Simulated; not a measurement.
Runs of the program on TaRu. The structure is tetragonal, space group P4/mmm (No. 123). Conventional cell: a = 3.053 Å, b = 3.053 Å, c = 3.389 Å, α = 90.00°, β = 90.00°, γ = 90.00°. Ta (site symmetry 4/mmm) is surrounded by 8 Ru at 2.74 Å and 4 Ta at 3.05 Å. Ru (site symmetry 4/mmm) is surrounded by 8 Ta at 2.74 Å and 4 Ru at 3.05 Å.

```tsv
task	level	spin	cell	k mesh	points for each segment of the path	gap on the mesh (eV)	pressure (GPa)	relaxed volume (Å³/atom)
relaxation of cell and atoms	HSE03	off	relaxed	5 × 5 × 4	-	none	0.0	15.66
relaxation of cell and atoms	PBEsol0	off	relaxed	5 × 5 × 4	-	none	0.0	(a)
band structure	HSE03	off	as given	5 × 5 × 4	4	none	-2.4	-
band structure	HSEsol	off	as given	5 × 5 × 4	4	none	-8.2	-
relaxation of cell and atoms	HSEsol	off	relaxed	5 × 5 × 4	-	none	0.0	15.34
single point	PBE0	off	as given	5 × 5 × 4	-	none	-2.5	-
relaxation of cell and atoms	B3LYP	off	relaxed	5 × 5 × 4	-	none	0.0	16.17
relaxation of cell and atoms	HSE06	off	relaxed	5 × 5 × 4	-	none	0.0	15.64
single point	HSE06	SOC, no magnetisation	as given	4 × 4 × 4	-	none	(b)	-
single point	PBEsol0	off	as given	5 × 5 × 4	-	none	-8.4	-
single point	PBE0	SOC, no magnetisation	as given	4 × 4 × 4	-	none	-3.4	-
relaxation of cell and atoms	PBE0	off	relaxed	5 × 5 × 4	-	none	0.0	15.66
```

Alike in all rows: potentials or basis built-in PAW; cutoff (eV) 420; smearing fermi-dirac 0.05 eV; the mesh is coarse, so values aren't converged.

Q: Fill in the values left out.

A: (a) 15.33; (b) -3.8.

Caveats: all runs use coarse meshes; the PAW data sets come from PBE, with cores solved anew for the run's functional, which leaves a small shift of forces and pressure; the plane-wave basis is chosen anew once the cell has moved, so the energies of steps on either side of that aren't comparable (some runs); the thresholds are loose for stress (some runs); spin-orbit coupling is left out, which moves the levels of the heavy elements (some runs).

A k mesh can miss the band edges, and rows without SOC leave out spin-orbit coupling on Ru, Ta.

A gap of «none» marks a metal or a gap under the smearing width.

Run times: 12 timed runs behind this (inputs of 2 atoms) needed 15 to 91 s of wall time each (median 39 s), on 2 threads of AMD EPYC 7R13 (Zen 3) or Arm Neoverse V2, plus one NVIDIA H100 GPU for 10 of the runs. For example: PBE0 single point, 15 s on one NVIDIA H100 GPU, with 2 threads; HSE06 single point with spin-orbit coupling, 34 s on one NVIDIA H100 GPU, with 2 threads; HSE06 cell relaxation, 50 s on one NVIDIA H100 GPU, with 2 threads; B3LYP cell relaxation, 91 s on one NVIDIA H100 GPU, with 2 threads. This isn't a like-for-like benchmark. The hosts were shared with other jobs. The program was a development build.
